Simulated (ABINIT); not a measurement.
# SrNbO3 (Pm-3m) in ABINIT: further runs

Runs on SrNbO3. Level: PBEsol. Tasks: single point.

Everything below comes from runs of ABINIT 10.8.3 (patched build). Logs are shortened: lines on timing, memory, paths and dates and some standing lists are left out, and cuts for length are marked. The log counts tension as positive stress, the text compression.

## (1) The undisturbed crystal

The structure is cubic, space group Pm-3m (No. 221). Conventional cell: a = 4.070 Å, b = 4.070 Å, c = 4.070 Å, α = 90.00°, β = 90.00°, γ = 90.00°. Nb (site symmetry m-3m) has 6 O at 2.03 Å as nearest neighbours. Sr (site symmetry m-3m) has 12 O at 2.88 Å as nearest neighbours. O (site symmetry 4/mmm) is surrounded by 2 Nb at 2.03 Å.

The cell comes from a database or a generator and needn't be the stable form of this composition.

## (2) Single point, PBEsol (atoms moved at random, drawn with an rms of 0.05 Å)

Contents of run.abi:

```
# Pseudopotentials
pp_dirpath "./"
pseudos "Nb.upf, Sr.upf, O.upf"

# Structure
acell 3*1.0 Angstrom
rprim
     4.0696897567     0.0000000000     0.0000000000
     0.0000000000     4.0696897567     0.0000000000
     0.0000000000     0.0000000000     4.0696897567
ntypat 3
znucl 41 38 8
natom 5
typat 1 2 3 3 3
xred
     0.0008520000    -0.0093530000     0.0064920000
     0.5007880000     0.5150940000     0.4951850000
     0.5095340000    -0.0150360000     0.0044980000
    -0.0057430000    -0.0021650000     0.5033190000
    -0.0163400000     0.5006790000    -0.0113230000
chkprim 0
chksymtnons 0
tolsym 1.0e-6

# Plane-wave basis
ecut 42.0

# k points
kptopt 1
ngkpt 7 7 7
nshiftk 1
shiftk 0.0 0.0 0.0

# Exchange and correlation
ixc -116133

# Bands and occupations
nband 25
occopt 3
tsmear 0.00183747

# SCF cycle
nstep 100
tolvrs 1.0e-10

# Output
iomode 3
prtwf 0
prtden 0
prteig 0
prtebands 0
```

Potentials or basis: PseudoDojo NC SR PBEsol v0.4.1 standard.

On the command line:

```bash
> mpirun --bind-to none -np 4 abinit run.abi > log 2>&1
```

run.abo:

```text
.Version 10.8.3 of ABINIT
 Symmetries : space group P1 (#  1); Bravais aP (primitive triclinic)
================================================================================
 Values of the parameters that define the memory need of the present run
     intxc =       0    ionmov =       0      iscf =       7    lmnmax =       6
     lnmax =       6     mgfft =      48  mpssoang =       3    mqgrid =    3001
     natom =       5  nloc_mem =       1    nspden =       1   nspinor =       1
    nsppol =       1      nsym =       1    n1xccc =    2501    ntypat =       3
    occopt =       3   xclevel =       2
       mpw =        5936          nfft =      110592          nkpt =         172
================================================================================
================================================================================

--------------------------------------------------------------------------------
------------- Echo of variables that govern the present computation ------------
--------------------------------------------------------------------------------
 -outvars: echo values of preprocessed input variables --------
            acell      1.8897261259E+00  1.8897261259E+00  1.8897261259E+00 Bohr
              amu      9.29063800E+01  8.76200000E+01  1.59994000E+01
          chkprim           0
      chksymtnons           0
             ecut      4.20000000E+01 Hartree
                       outvar_i_n : Printing only first  50 k-points.
              ixc     -116133
                       outvar_i_n : Printing only first  50 k-points.
         kptrlatt        7    0    0      0    7    0      0    0    7
          kptrlen      5.38341934E+01
            natom           5
            nband          25
            ngfft          48      48      48
             nkpt         172
            nstep         100
             nsym           1
           ntypat           3
                       prtocc : prtvol=0, do not print more k-points.
           occopt           3
           prtden           0
        prtebands           0
           prteig           0
            prtwf           0
            rprim      4.0696897567E+00  0.0000000000E+00  0.0000000000E+00
                       0.0000000000E+00  4.0696897567E+00  0.0000000000E+00
                       0.0000000000E+00  0.0000000000E+00  4.0696897567E+00
          spgroup           1
           tolsym      1.00000000E-06
           tolvrs      1.00000000E-10
           tsmear      1.83747000E-03 Hartree
            typat      1  2  3  3  3
                       outvars : Printing only first  50 k-points.
           xangst      3.4673756727E-03 -3.8063808294E-02  2.6420425900E-02
                       2.0380517939E+00  2.0962727755E+00  2.0152493222E+00
                       2.0736453005E+00 -6.1191855182E-02  1.8305464526E-02
                      -2.3372228273E-02 -8.8108783233E-03  2.0483521787E+00
                      -6.6498730624E-02  2.0376081977E+00 -4.6081097115E-02
            xcart      6.5523903971E-03 -7.1930172986E-02  4.9927369082E-02
                       3.8513597208E+00  3.9613814310E+00  3.8082692943E+00
                       3.9186217002E+00 -1.1563584743E-01  3.4592314561E-02
                      -4.4167110388E-02 -1.6650146960E-02  3.8708246271E+00
                      -1.2566438860E-01  3.8505214455E+00 -8.7080653129E-02
             xred      8.5200000000E-04 -9.3530000000E-03  6.4920000000E-03
                       5.0078800000E-01  5.1509400000E-01  4.9518500000E-01
                       5.0953400000E-01 -1.5036000000E-02  4.4980000000E-03
                      -5.7430000000E-03 -2.1650000000E-03  5.0331900000E-01
                      -1.6340000000E-02  5.0067900000E-01 -1.1323000000E-02
            znucl       41.00000   38.00000    8.00000

================================================================================

 chkinp: Checking input parameters for consistency.

================================================================================
== DATASET  1 ==================================================================

--- !DatasetInfo
iteration_state: {dtset: 1, }
dimensions: {natom: 5, nkpt: 172, mband: 25, nsppol: 1, nspinor: 1, nspden: 1, mpw: 5936, }
cutoff_energies: {ecut:  42.0, pawecutdg:  -1.0, }
electrons: {nelect:   4.10000000E+01, charge:   0.00000000E+00, occopt:   3.00000000E+00, tsmear:   1.83747000E-03, }
meta: {optdriver: 0, ionmov: 0, optcell: 0, iscf: 7, paral_kgb: 0, }
...

 Real(R)+Recip(G) space primitive vectors, cartesian coordinates (Bohr,Bohr^-1):
 R(1)=  7.6905991  0.0000000  0.0000000  G(1)=  0.1300289  0.0000000  0.0000000
[... 80 lines left out ...]
- [ -1.6340E-02,   5.0068E-01,  -1.1323E-02,  O]
cartesian_forces: # hartree/bohr
- [ -6.70196236E-04,   1.23143746E-02,  -1.04904050E-02, ]
- [  1.84864768E-03,  -2.18426500E-03,   2.32978953E-03, ]
- [ -1.69572321E-02,   3.17449746E-03,   1.61834381E-03, ]
- [  5.84709168E-03,  -1.93935324E-03,  -1.20218733E-03, ]
- [  9.93168899E-03,  -1.13652538E-02,   7.74445900E-03, ]
force_length_stats: {min:   3.69004486E-03, max:   1.73275559E-02, mean:   1.20898235E-02, }
...

 Integrated electronic density in atomic spheres:
 ------------------------------------------------
 Atom  Sphere_radius  Integrated_density
    1        2.00000          9.33474020
    2        2.00000          6.72482043
    3        2.00000          6.23866090
    4        2.00000          6.24325981
    5        2.00000          6.24398668
================================================================================

 ----iterations are completed or convergence reached----

 Mean square residual over all n,k,spin=   18.985E-07; max=  67.576E-05
 reduced coordinates (array xred) for    5 atoms
       0.000852000000     -0.009353000000      0.006492000000
       0.500788000000      0.515094000000      0.495185000000
       0.509534000000     -0.015036000000      0.004498000000
      -0.005743000000     -0.002165000000      0.503319000000
      -0.016340000000      0.500679000000     -0.011323000000
 rms dE/dt=  5.9676E-02; max dE/dt=  1.3042E-01; dE/dt below (all hartree)
    1       0.005159101129     -0.094695513941      0.080710758656
    2      -0.014212317494      0.016807709986     -0.017884217420
    3       0.130416163929     -0.024404383563     -0.012412773610
    4      -0.044962747191      0.014924191845      0.009278800483
    5      -0.076375747423      0.087415013729     -0.059526269353

 cartesian coordinates (angstrom) at end:
    1      0.00346737567271    -0.03806380829442     0.02642042590050
    2      2.03805179387828     2.09627277553763     2.01524932217149
    3      2.07364530049038    -0.06119185518174     0.01830546452564
    4     -0.02337222827273    -0.00881087832326     2.04835217865249
    5     -0.06649873062448     2.03760819769480    -0.04608109711511

 cartesian forces (hartree/bohr) at end:
    1     -0.00067019623569     0.01231437458160    -0.01049040501278
    2      0.00184864767715    -0.00218426500317     0.00232978953099
    3     -0.01695723211718     0.00317449746003     0.00161834380751
    4      0.00584709168228    -0.00193935324443    -0.00120218732802
    5      0.00993168899344    -0.01136525379402     0.00774445900230
 frms,max,avg= 7.7596440E-03 1.6957232E-02  -6.359E-07 -1.223E-06 -4.325E-06 h/b

 cartesian forces (eV/Angstrom) at end:
    1     -0.03446287607760     0.63323060109298    -0.53943831478714
    2      0.09506128565893    -0.11231942245559     0.11980259454962
    3     -0.87197593473268     0.16323922270371     0.08321858452612
    4      0.30066954323032    -0.09972555346322    -0.06181895794260
    5      0.51070798192103    -0.58442484787788     0.39823609365399
 frms,max,avg= 3.9901694E-01 8.7197593E-01  -3.270E-05 -6.288E-05 -2.224E-04 e/A
 length scales=  1.889726125908  1.889726125908  1.889726125908 bohr
              =  1.000000000000  1.000000000000  1.000000000000 angstroms
 Fermi (or HOMO) energy (hartree) =   0.37419   Average Vxc (hartree)=  -0.42001
 Eigenvalues (hartree) for nkpt= 172  k points:
 kpt#   1, nband= 25, wtk=  0.00292, kpt=  0.0000  0.0000  0.0000 (reduced coord)
  -1.70275   -0.95773   -0.82892   -0.82857   -0.82845   -0.36916   -0.34922   -0.34873
  -0.29566   -0.29564   -0.29512    0.16732    0.16841    0.16883    0.20744    0.20795
   0.20862    0.22956    0.23106    0.23177    0.33433    0.33525    0.33832    0.43221
   0.44211
      occupation numbers for kpt#   1
   2.00000    2.00000    2.00000    2.00000    2.00000    2.00000    2.00000    2.00000
   2.00000    2.00000    2.00000    2.00000    2.00000    2.00000    2.00000    2.00000
   2.00000    2.00000    2.00000    2.00000    2.00000    2.00000    2.00000    0.00000
   0.00000
 prteigrs : prtvol=0 or 1, do not print more k-points.

--- !EnergyTerms
iteration_state     : {dtset: 1, }
comment             : Components of total free energy in Hartree
kinetic             :  6.01801674564662E+01
hartree             :  2.82070646900449E+01
xc                  : -3.37057550777829E+01
Ewald energy        : -1.07744236381548E+02
psp_core            :  4.22015866090700E+00
local_psp           : -1.02598302306857E+02
non_local_psp       :  5.24458107665527E+00
internal            : -1.46196321882115E+02
'-kT*entropy'       : -3.36211547894482E-04
total_energy        : -1.46196658093663E+02
total_energy_eV     : -3.97821373125827E+03
band_energy         : -1.07761208155963E+01
...

 Cartesian components of stress tensor (hartree/bohr^3)
  sigma(1 1)=  2.23073136E-04  sigma(3 2)=  1.88473523E-06
  sigma(2 2)=  2.17827294E-04  sigma(3 1)=  6.24832694E-07
  sigma(3 3)=  2.29822660E-04  sigma(2 1)=  2.39639384E-06

-Cartesian components of stress tensor (GPa)         [Pressure= -6.5778E+00 GPa]
- sigma(1 1)=  6.56303824E+00  sigma(3 2)=  5.54508250E-02
- sigma(2 2)=  6.40870026E+00  sigma(3 1)=  1.83832125E-02
- sigma(3 3)=  6.76161611E+00  sigma(2 1)=  7.05043409E-02

== END DATASET(S) ==============================================================
================================================================================

 -outvars: echo values of variables after computation  --------
            acell      1.8897261259E+00  1.8897261259E+00  1.8897261259E+00 Bohr
           etotal     -1.4619665809E+02
            fcart     -6.7019623569E-04  1.2314374582E-02 -1.0490405013E-02
                       1.8486476772E-03 -2.1842650032E-03  2.3297895310E-03
                      -1.6957232117E-02  3.1744974600E-03  1.6183438075E-03
                       5.8470916823E-03 -1.9393532444E-03 -1.2021873280E-03
                       9.9316889934E-03 -1.1365253794E-02  7.7444590023E-03
            rprim      4.0696897567E+00  0.0000000000E+00  0.0000000000E+00
                       0.0000000000E+00  4.0696897567E+00  0.0000000000E+00
                       0.0000000000E+00  0.0000000000E+00  4.0696897567E+00
           strten      2.2307313556E-04  2.1782729441E-04  2.2982266036E-04
                       1.8847352332E-06  6.2483269371E-07  2.3963938396E-06
           xangst      3.4673756727E-03 -3.8063808294E-02  2.6420425900E-02
                       2.0380517939E+00  2.0962727755E+00  2.0152493222E+00
                       2.0736453005E+00 -6.1191855182E-02  1.8305464526E-02
                      -2.3372228273E-02 -8.8108783233E-03  2.0483521787E+00
                      -6.6498730624E-02  2.0376081977E+00 -4.6081097115E-02
             xred      8.5200000000E-04 -9.3530000000E-03  6.4920000000E-03
                       5.0078800000E-01  5.1509400000E-01  4.9518500000E-01
                       5.0953400000E-01 -1.5036000000E-02  4.4980000000E-03
                      -5.7430000000E-03 -2.1650000000E-03  5.0331900000E-01
                      -1.6340000000E-02  5.0067900000E-01 -1.1323000000E-02
 Calculation completed.
```

Run time: 5.4 min. Hardware: 4 MPI ranks of Arm Neoverse V2, shared host; peak memory 0.72 GiB.

Results:

| Property | Result |
| --- | --- |
| Free energy | -3978.2137 eV |
| Pressure | -6.6 GPa |
| Largest force | 0.891 eV/Å |
| Band gap on the k mesh | none (metal or under the smearing width) |
| Valence electrons inside the program's atomic spheres | Nb 9.33; Sr 6.72; O 6.24 |

Forces in eV/Å, atoms in the order of the input:
```
Nb  -0.034  0.633 -0.539
Sr   0.095 -0.112  0.120
O   -0.872  0.163  0.083
O    0.301 -0.100 -0.062
O    0.511 -0.584  0.398
```

Caveat: an odd number of electrons without spin polarisation forces a metal; a magnetic or distorted state may lie lower.

## (3) Single point, PBEsol (atoms moved at random, drawn with an rms of 0.05 Å)

Contents of run.abi:

```
# Pseudopotentials
pp_dirpath "./"
pseudos "Nb.upf, Sr.upf, O.upf"

# Structure
acell 3*1.0
rprim
     7.6905990524     0.0000000000     0.0000000000
     0.0000000000     7.6905990524     0.0000000000
     0.0000000000     0.0000000000     7.6905990524
ntypat 3
znucl 41 38 8
natom 5
typat 1 2 3 3 3
xcart
     0.0034673757    -0.0380638083     0.0264204259
     2.0380517939     2.0962727755     2.0152493222
     2.0736453005    -0.0611918552     0.0183054645
    -0.0233722283    -0.0088108783     2.0483521787
    -0.0664987306     2.0376081977    -0.0460810971 Angstrom
chkprim 0
chksymtnons 0
tolsym 1.0e-6

# Plane-wave basis
ecut 1142.878222 eV

# k points
kptopt 1
ngkpt 7 7 7
nshiftk 1
shiftk 0.0 0.0 0.0

# Exchange and correlation
ixc -116133

# Bands and occupations
nband 25
occopt 3
tsmear 0.05 eV

# SCF cycle
nstep 100
tolvrs 1.0e-10

# Output
iomode 3
prtwf 0
prteig 0
prtebands 0
prtden 1
prtvha 1
prtvclmb 1
prtpot 1
prtelf 1
```

Potentials or basis: PseudoDojo NC SR PBEsol v0.4.1 standard.

On the command line:

```bash
> abinit run.abi > log 2>&1
```

Wall time 19 min (1 thread of Arm Neoverse V2, shared host); peak memory 0.47 GiB.

The run converged. Its results:

- Free energy: -3978.2137 eV
- Pressure: -6.6 GPa
- Largest force: 0.891 eV/Å
- Band gap on the k mesh: none (metal or under the smearing width)
- Valence electrons inside the program's atomic spheres: Nb 9.33; Sr 6.72; O 6.24

Forces in eV/Å, atoms in the order of the input:
```
Nb  -0.034  0.633 -0.539
Sr   0.095 -0.112  0.120
O   -0.872  0.163  0.083
O    0.301 -0.100 -0.062
O    0.511 -0.584  0.398
```

Stress tensor (GPa, compression positive):
```
-6.56 -0.07 -0.02
-0.07 -6.41 -0.06
-0.02 -0.06 -6.76
```

Levels at points of the mesh, in eV from the Fermi level:
```csv
k point,band 17,band 18,band 19,band 20,band 21,band 22,band 23,band 24
"(0.00, 0.00, 0.00)",-4.51,-3.94,-3.89,-3.88,-1.08,-1.06,-0.98,1.58
```

Caveat: an odd number of electrons without spin polarisation forces a metal; a magnetic or distorted state may lie lower.
